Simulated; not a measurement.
Wanted: the native input for a run.

| Property | Result |
| --- | --- |
| Task | single point |
| Functional | PBE |
| Potentials or basis | built-in PAW |
| Cutoff | 420 eV (not typed: the program's choice for these potentials) |
| k mesh | 5 × 5 × 7 |
| Occupations | fermi-dirac, width 0.05 eV |
| Spin | no spin polarisation |

Crystal: WO2.

```xyz
6
Lattice="4.9572 0.0000 0.0000 0.0000 4.8600 0.0000 0.0000 0.0000 2.7700" Properties=species:S:1:pos:R:3 pbc="T T T"
W     2.4786    2.4300    1.3850
W     0.0000    0.0000    0.0000
O     3.9658    0.9720    1.3850
O     3.4700    3.4020    0.0000
O     0.9914    3.8880    1.3850
O     1.4872    1.4580    0.0000
```

The cell isn't the ideal one: strained by +2 %.

One way to write it, as run:

input.yaml

```yaml
crystal:
  lattice:
    - [4.9572, 0.0, 0.0]
    - [0.0, 4.86, 0.0]
    - [0.0, 0.0, 2.77]
  atoms:
    - { symbol: W, position: [0.5, 0.5, 0.5] }
    - { symbol: W, position: [0.0, 0.0, 0.0] }
    - { symbol: O, position: [0.8, 0.2, 0.5] }
    - { symbol: O, position: [0.7, 0.7, 0.0] }
    - { symbol: O, position: [0.2, 0.8, 0.5] }
    - { symbol: O, position: [0.3, 0.3, 0.0] }
hamiltonian:
  xc: pbe
  pseudopotentials: { kind: paw }
kpoints:
  mp_grid: { grid: [5, 5, 7] }
scf:
  occupations: { method: fermi_dirac, width: 0.05 }
output:
  forces: true
  stress: true
  eigenvalues: true
  write_density: true
  write_potential: true
  elf: true
  volumetric_format: npy
```

Potentials or basis: built-in PAW.

The run is started by

```sh
$ dft run input.yaml --threads 2 --pin off --max-ram 5632MiB --backend cpu --events-out ev --progress --plain --runs-dir out
```

It gave:

```json
{
  "Pressure": "14.0 GPa",
  "Largest force": "3.419 eV/Å",
  "Band gap on the k mesh": "none (metal or under the smearing width)"
}
```

Caveat: the pressure holds a Pulay correction of +0.7 GPa for the finite cutoff; forces of over 1 eV/Å show positions far from the minimum, so gaps and moduli don't describe the material at rest.

It took 3.4 s on 2 threads of Arm Neoverse V1, on a shared host, peak memory 0.36 GiB.
